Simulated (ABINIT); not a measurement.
# MgBr2 (P-3m1) in ABINIT: band structure with PBEsol

Aim: the band structure of MgBr2 with PBEsol.

Everything below comes from runs of ABINIT 10.8.3 (patched build). Logs are shortened: lines on timing, memory, paths and dates and some standing lists are left out, and cuts for length are marked. The log counts tension as positive stress, the text compression.

## 1. The crystal as given

It takes space group P-3m1 (No. 164, trigonal). Conventional cell: a = 3.810 Å, b = 3.810 Å, c = 6.260 Å, α = 90.00°, β = 90.00°, γ = 120.00°. Br (site symmetry 3m) has 3 Mg at 2.70 Å as nearest neighbours. Mg (site symmetry -3m) has 6 Br at 2.70 Å as nearest neighbours.

## 2. Band structure, PBEsol

run.abi

```
# Datasets: ground state, then fixed potential
ndtset 2

# Pseudopotentials
pp_dirpath "./"
pseudos "Br.upf, Mg.upf"

# Structure
acell 3*1.0 Angstrom
rprim
     3.8100000000     0.0000000000     0.0000000000
    -1.9050000000     3.2995567884     0.0000000000
     0.0000000000     0.0000000000     6.2600000000
ntypat 2
znucl 35 12
natom 3
typat 1 1 2
xred
     0.6666666667     0.3333333333     0.7500000000
     0.3333333333     0.6666666667     0.2500000000
     0.0000000000     0.0000000000     0.0000000000

# Plane-wave basis
ecut 42.0

# Exchange and correlation
ixc -116133

# Bands and occupations
occopt 3
tsmear 0.05 eV

# SCF cycle
nstep 100

# Output
iomode 3
prtwf 0
prteig 0
prtebands 0
enunit 1
prtden1 1

# Dataset 1
kptopt1 1
ngkpt1 8 8 5
nshiftk1 1
shiftk1 0.0 0.0 0.0
nband1 16
tolvrs1 1.0e-10

# Dataset 2: bands along G-M-K-G-A-L-H-A
iscf2 -2
getden2 1
nband2 22
nbdbuf2 4
tolwfr2 1.0e-11
kptopt2 -7
ndivsm2 5
prteig2 1
kptbounds2
     0.0000000000     0.0000000000     0.0000000000
     0.5000000000     0.0000000000     0.0000000000
     0.3333333333     0.3333333333     0.0000000000
     0.0000000000     0.0000000000     0.0000000000
     0.0000000000     0.0000000000     0.5000000000
     0.5000000000     0.0000000000     0.5000000000
     0.3333333333     0.3333333333     0.5000000000
     0.0000000000     0.0000000000     0.5000000000
```

Potentials or basis: PseudoDojo NC SR PBEsol v0.4.1 standard.

On the command line:

```bash
> mpirun --bind-to none -np 4 abinit run.abi > log 2>&1
```

run.abo:

```text
.Version 10.8.3 of ABINIT
 DATASET    1 : space group P-3 m 1 (#164); Bravais hP (primitive hexag.)
================================================================================
 Values of the parameters that define the memory need for DATASET  1.
     intxc =       0    ionmov =       0      iscf =       7    lmnmax =       6
     lnmax =       6     mgfft =      72  mpssoang =       3    mqgrid =    3452
     natom =       3  nloc_mem =       1    nspden =       1   nspinor =       1
    nsppol =       1      nsym =      12    n1xccc =    2501    ntypat =       2
    occopt =       3   xclevel =       2
       mpw =        6952          nfft =      145800          nkpt =          40
================================================================================
================================================================================

 DATASET    2 : space group P-3 m 1 (#164); Bravais hP (primitive hexag.)
================================================================================
 Values of the parameters that define the memory need for DATASET  2.
     intxc =       0    ionmov =       0      iscf =      -2    lmnmax =       6
     lnmax =       6     mgfft =      72  mpssoang =       3    mqgrid =    3452
     natom =       3  nloc_mem =       1    nspden =       1   nspinor =       1
    nsppol =       1      nsym =      12    n1xccc =    2501    ntypat =       2
    occopt =       3   xclevel =       2
       mpw =        6952          nfft =      145800          nkpt =          56
================================================================================
================================================================================

--------------------------------------------------------------------------------
------------- Echo of variables that govern the present computation ------------
--------------------------------------------------------------------------------
 -outvars: echo values of preprocessed input variables --------
            acell      1.8897261259E+00  1.8897261259E+00  1.8897261259E+00 Bohr
              amu      7.99040000E+01  2.43050000E+01
             ecut      4.20000000E+01 Hartree
           enunit           1
           getden1          0
           getden2          1
             iscf1          7
             iscf2         -2
                       outvar_i_n : Printing only first  50 k-points.
              ixc     -116133
           jdtset        1    2
                       outvar_i_n : Printing only first  50 k-points.
           kptopt1          1
           kptopt2         -7
         kptrlatt        8    0    0      0    8    0      0    0    5
          kptrlen1     5.75988523E+01
          kptrlen2     3.00000000E+01
            natom           3
            nband1         16
            nband2         22
           nbdbuf1          0
           nbdbuf2          4
           ndtset           2
           ndivsm1          0
           ndivsm2          5
            ngfft          45      45      72
             nkpt1         40
             nkpt2         56
            nstep         100
             nsym          12
           ntypat           2
           occopt           3
        prtebands           0
           prteig1          0
           prteig2          1
            prtwf           0
            rprim      3.8100000000E+00  0.0000000000E+00  0.0000000000E+00
                      -1.9050000000E+00  3.2995567884E+00  0.0000000000E+00
                       0.0000000000E+00  0.0000000000E+00  6.2600000000E+00
           shiftk1     0.00000000E+00  0.00000000E+00  0.00000000E+00
           shiftk2     5.00000000E-01  5.00000000E-01  5.00000000E-01
          spgroup         164
           tolvrs1     1.00000000E-10
           tolvrs2     0.00000000E+00
           tolwfr1     0.00000000E+00
           tolwfr2     1.00000000E-11
           tsmear      1.83746611E-03 Hartree
            typat      1  1  2
                       outvars : Printing only first  50 k-points.
           xangst      1.9050000000E+00  1.0998522628E+00  4.6950000000E+00
                      -7.0499162064E-17  2.1997045256E+00  1.5650000000E+00
                       0.0000000000E+00  0.0000000000E+00  0.0000000000E+00
            xcart      3.5999282699E+00  2.0784195557E+00  8.8722641611E+00
                      -1.3322410841E-16  4.1568391113E+00  2.9574213870E+00
[... 210 lines left out ...]
  1.56E-12  1.53E-12  1.17E-12  2.83E-12  8.33E-12  1.44E-12  6.32E-12  2.97E-12
  3.73E-12  4.39E-12  2.43E-12  3.11E-10  5.25E-10  7.93E-10
 -2.6792E+00 -1.4642E+00 -1.4642E+00 -1.4641E+00 -4.6450E-01 -4.4106E-01
 -8.6080E-02  2.3151E-02  2.6292E-02  3.7040E-02  4.1619E-02  4.3340E-02
[... 420 lines left out ...]
  2.82E-12  1.30E-12  6.14E-12  8.76E-13  2.86E-12  1.41E-12  4.00E-12  7.16E-12
  4.00E-12  1.36E-12  7.59E-12  7.28E-12  1.37E-05  2.53E-04
 -2.6792E+00 -1.4642E+00 -1.4642E+00 -1.4641E+00 -4.5784E-01 -4.4912E-01
 -5.4432E-02 -1.1986E-02  2.8773E-02  3.0700E-02  3.4915E-02  3.6876E-02
  2.4794E-01  2.6270E-01  3.6135E-01  3.6704E-01  3.8713E-01  3.9009E-01
  4.0779E-01  4.2511E-01  5.2251E-01  5.2617E-01
 Non-SCF case, kpt   56 (  0.00000  0.00000  0.50000), residuals and eigenvalues=
  6.97E-12  6.39E-12  1.39E-12  8.10E-12  5.64E-12  7.94E-12  4.22E-12  7.26E-12
  9.68E-12  4.31E-12  2.45E-12  8.31E-12  9.36E-12  2.15E-12  5.71E-12  7.32E-12
  7.98E-12  5.17E-12  5.99E-12  4.15E-12  4.73E-07  1.05E-06
 -2.6792E+00 -1.4642E+00 -1.4642E+00 -1.4641E+00 -4.5830E-01 -4.4946E-01
 -5.4412E-02 -1.1680E-02  3.1783E-02  3.1783E-02  3.7463E-02  3.7463E-02
  2.4503E-01  2.5799E-01  3.6518E-01  3.6518E-01  3.8721E-01  4.0507E-01
  4.0507E-01  4.1516E-01  5.2727E-01  5.2810E-01

--- !ResultsGS
iteration_state: {dtset: 2, }
comment   : Summary of ground state results
lattice_vectors:
- [  7.1998565,   0.0000000,   0.0000000, ]
- [ -3.5999283,   6.2352587,   0.0000000, ]
- [  0.0000000,   0.0000000,  11.8296855, ]
lattice_lengths: [   7.19986,    7.19986,   11.82969, ]
lattice_angles: [ 90.000,  90.000, 120.000, ] # degrees, (23, 13, 12)
lattice_volume:   5.3106969E+02
convergence: {deltae:  0.000E+00, res2:  0.000E+00, residm:  9.991E-12, diffor:  0.000E+00, }
etotal    :  -9.09022010E+01
entropy   :   0.00000000E+00
fermie    :   1.41863265E-01
cartesian_stress_tensor: null
pressure_GPa: null
xred      :
- [  6.6667E-01,   3.3333E-01,   7.5000E-01, Br]
- [  3.3333E-01,   6.6667E-01,   2.5000E-01, Br]
- [  0.0000E+00,   0.0000E+00,   0.0000E+00, Mg]
cartesian_forces: null
force_length_stats: {min: null, max: null, mean: null, }
...

 Integrated electronic density in atomic spheres:
 ------------------------------------------------
 Atom  Sphere_radius  Integrated_density
    1        2.00000          4.23278024
    2        2.00000          4.23278024
    3        2.00000          8.24256151
================================================================================

 ----iterations are completed or convergence reached----

 Mean square residual over all n,k,spin=   43.025E-13; max=  99.911E-13
 reduced coordinates (array xred) for    3 atoms
       0.666666666667      0.333333333333      0.750000000000
       0.333333333333      0.666666666667      0.250000000000
       0.000000000000      0.000000000000      0.000000000000

 cartesian coordinates (angstrom) at end:
    1      1.90500000000000     1.09985226280000     4.69500000000000
    2     -0.00000000000000     2.19970452560000     1.56500000000000
    3      0.00000000000000     0.00000000000000     0.00000000000000
 length scales=  1.889726125908  1.889726125908  1.889726125908 bohr
              =  1.000000000000  1.000000000000  1.000000000000 angstroms
 Eigenvalues (   eV  ) for nkpt=  56  k points:
 kpt#   1, nband= 22, wtk=  1.00000, kpt=  0.0000  0.0000  0.0000 (reduced coord)
 -72.90417  -39.84257  -39.84257  -39.83903  -12.65525  -12.00952   -2.36784    0.75055
   0.75055    1.13879    1.13879    1.19026    5.30627    7.05462   10.13773   10.13773
  10.68381   11.47308   11.47308   12.57445   12.99334   12.99334
 kpt#   2, nband= 22, wtk=  1.00000, kpt=  0.0556  0.0000  0.0000 (reduced coord)
 -72.90416  -39.84267  -39.84259  -39.83901  -12.63978  -12.00186   -2.34236    0.62997
   0.71545    1.00791    1.13252    1.17934    5.46301    7.19530    9.84543   10.19083
  10.87308   11.29666   11.53306   12.47550   12.76747   12.95111
 kpt#   3, nband= 22, wtk=  1.00000, kpt=  0.1111  0.0000  0.0000 (reduced coord)
 -72.90415  -39.84294  -39.84266  -39.83897  -12.59448  -11.97992   -2.26761    0.30002
   0.62185    0.68356    1.10893    1.14522    5.85949    7.56067    9.37916   10.32244
  10.70770   11.22673   11.69849   12.20400   12.48376   12.93170
 kpt#   4, nband= 22, wtk=  1.00000, kpt=  0.1667  0.0000  0.0000 (reduced coord)
 -72.90414  -39.84336  -39.84277  -39.83890  -12.52263  -11.94688   -2.14956   -0.15725
   0.27867    0.49326    1.06335    1.08451    6.35024    7.94242    9.03144   10.20646
  10.44581   11.12232   11.96444   12.13262   12.40044   13.11106
 kpt#   5, nband= 22, wtk=  1.00000, kpt=  0.2222  0.0000  0.0000 (reduced coord)
[... 193 lines left out ...]
   0.40582    0.43463    0.73541    0.84782    7.12060    7.94904    9.43921    9.51173
  10.43954   10.51890   11.49075   11.65007   13.94015   14.54900
 kpt#  54, nband= 22, wtk=  1.00000, kpt=  0.0606  0.0606  0.5000 (reduced coord)
 -72.90415  -39.84290  -39.84266  -39.83898  -12.42266  -12.19431   -1.48780   -0.36711
   0.59206    0.68868    0.83351    0.94663    6.93538    7.49046    9.61855    9.94779
  10.29554   10.50173   11.31570   11.64502   14.13078   14.23947
 kpt#  55, nband= 22, wtk=  1.00000, kpt=  0.0303  0.0303  0.5000 (reduced coord)
 -72.90416  -39.84266  -39.84259  -39.83902  -12.45859  -12.22115   -1.48116   -0.32616
   0.78296    0.83539    0.95010    1.00346    6.74691    7.14831    9.83282    9.98755
  10.53436   10.61479   11.09648   11.56779   14.21810   14.31769
 kpt#  56, nband= 22, wtk=  1.00000, kpt=  0.0000  0.0000  0.5000 (reduced coord)
 -72.90417  -39.84257  -39.84257  -39.83903  -12.47087  -12.23039   -1.48064   -0.31784
   0.86485    0.86485    1.01942    1.01942    6.66765    7.02039    9.93702    9.93702
  10.53640   11.02243   11.02243   11.29698   14.34765   14.37034

== END DATASET(S) ==============================================================
================================================================================

 -outvars: echo values of variables after computation  --------
            acell      1.8897261259E+00  1.8897261259E+00  1.8897261259E+00 Bohr
           etotal1    -9.0902201028E+01
            fcart1    -5.6097893235E-29 -6.1177585992E-29  7.7293383532E-03
                       5.6097893235E-29  4.6782859876E-29 -7.7293383532E-03
                      -0.0000000000E+00  1.4394726116E-29  5.7824115866E-19
            rprim      3.8100000000E+00  0.0000000000E+00  0.0000000000E+00
                      -1.9050000000E+00  3.2995567884E+00  0.0000000000E+00
                       0.0000000000E+00  0.0000000000E+00  6.2600000000E+00
           strten1     2.1183336855E-05  2.1183336886E-05  5.2043232376E-05
                       0.0000000000E+00  0.0000000000E+00  0.0000000000E+00
           xangst      1.9050000000E+00  1.0998522628E+00  4.6950000000E+00
                      -7.0499162064E-17  2.1997045256E+00  1.5650000000E+00
                       0.0000000000E+00  0.0000000000E+00  0.0000000000E+00
             xred      6.6666666667E-01  3.3333333333E-01  7.5000000000E-01
                       3.3333333333E-01  6.6666666667E-01  2.5000000000E-01
                       0.0000000000E+00  0.0000000000E+00  0.0000000000E+00
 Calculation completed.
```

Wall time 47 s (4 MPI ranks of Intel Xeon 6975P-C (Granite Rapids), shared host); peak memory 0.44 GiB.

Results:

| Property | Result |
| --- | --- |
| Free energy | -2473.5749 eV |
| Pressure | -0.9 GPa |
| Largest force | 0.397 eV/Å |
| Band gap on the k mesh | 4.12 eV, direct |
| Band gap along the path | 4.12 eV, direct |
| Valence electrons inside the program's atomic spheres | Br 4.23; Mg 8.24 |

Forces on the atoms (eV/Å):
```
Br   0.000  0.000  0.397
Br   0.000  0.000 -0.397
Mg   0.000  0.000  0.000
```

Stress tensor (GPa, compression positive):
```
-0.62  0.00  0.00
 0.00 -0.62  0.00
 0.00  0.00 -1.53
```

Levels at the corners of the path, in eV from the valence-band top:
```csv
point,band 8,band 9,band 10,band 11,band 12,band 13,band 14,band 15,band 16,band 17
Γ,-0.44,-0.44,-0.05,-0.05,0.00,4.12,5.86,8.95,8.95,9.49
M,-2.72,-1.85,-1.26,-0.90,-0.44,5.35,6.46,6.76,8.88,9.45
K,-2.28,-2.28,-1.76,-1.25,-1.25,5.53,8.32,8.32,9.05,10.14
Γ,-0.44,-0.44,-0.05,-0.05,0.00,4.12,5.86,8.95,8.95,9.49
A,-1.51,-0.33,-0.33,-0.17,-0.17,5.48,5.83,8.75,8.75,9.35
L,-3.19,-1.05,-1.05,-0.80,-0.71,5.11,6.18,7.18,7.93,9.68
H,-2.73,-2.73,-2.15,-0.54,-0.54,6.44,7.04,7.04,9.32,9.84
A,-1.51,-0.33,-0.33,-0.17,-0.17,5.48,5.83,8.75,8.75,9.35
```

Caveat: the cell's inner coordinates are idealised or old, which leaves forces on the atoms; this functional lacks dispersion, which binds the layers, so the pressure and a relaxed spacing across them are unreliable. PBEsol gaps usually lie below the measured ones, often by a third to a half.

## 3. The reference run

An earlier run on the cell as given: functional PBEsol; potentials or basis PseudoDojo NC SR PBEsol v0.4.1 standard; cutoff 1143 eV; k mesh 8 × 8 × 5; occupations fermi-dirac, width 0.05 eV; no spin polarisation.

- Pressure: -0.9 GPa
- Largest force: 0.397 eV/Å
- Band gap on the k mesh: 4.12 eV, direct
- Valence electrons inside the program's atomic spheres: Br 4.23; Mg 8.24
